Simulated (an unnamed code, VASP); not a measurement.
**One calculation of TiSi, two programs**

```xyz
2
Lattice="3.8735 0.0000 0.0000 0.0000 1.8421 2.1814 0.0000 -1.8421 2.1814" Properties=species:S:1:pos:R:3 pbc="T T T"
Ti    0.0000    0.0000    0.1956
Si    1.9367    0.0000    2.4287
```

Change from the starting cell: volume scaled by 1.06.

Alike in both runs: task single point; functional PBEsol; k mesh 7 × 10 × 10; occupations fermi-dirac, width 0.05 eV; no spin polarisation.

|  | VASP | unnamed code |
| --- | --- | --- |
| version | VASP 6.6.1 | unnamed code |
| potentials or method | VASP PAW PBE potentials, release 64 (Ti_sv, Si) | unnamed-code PAW |
| plane-wave cutoff (eV) | 520 | 420 |
| valence electrons in the cell | 16 | 16 |

|  | VASP | unnamed code | unnamed code less VASP |
| --- | --- | --- | --- |
| gap on the k mesh at the Fermi level (eV) | none | none | - |
| pressure (GPa) | -11.0 | -11.1 | -0.07 |
| largest component of the traceless stress (GPa) | 0.29 | 0.35 | +0.061 |
| rms of the force components (eV/Å) | 0.014 | 0.014 | -0.0004 |

Atom by atom the forces differ by 0.000 eV/Å (rms over components). A gap of «none» marks a metal or a gap that the smearing closes.

Caveats: the PAW data sets were made with another functional, which shifts forces and pressure a little (VASP); the PAW data sets come from PBE, with cores solved anew for the run's functional, which leaves a small shift of forces and pressure (unnamed code).

How long it took:

- unnamed code: 3.3 s of wall time on 1 thread of an Intel Xeon at 2.3 GHz, started by `dft run input.yaml --threads 1 --pin off --max-ram 3584MiB --backend cpu --events-out ev --progress --plain --runs-dir out`.

Each time is that of a single run on a host shared with other jobs, which can slow it. A run may also have computed things that aren't shown. The unnamed code was a development build.
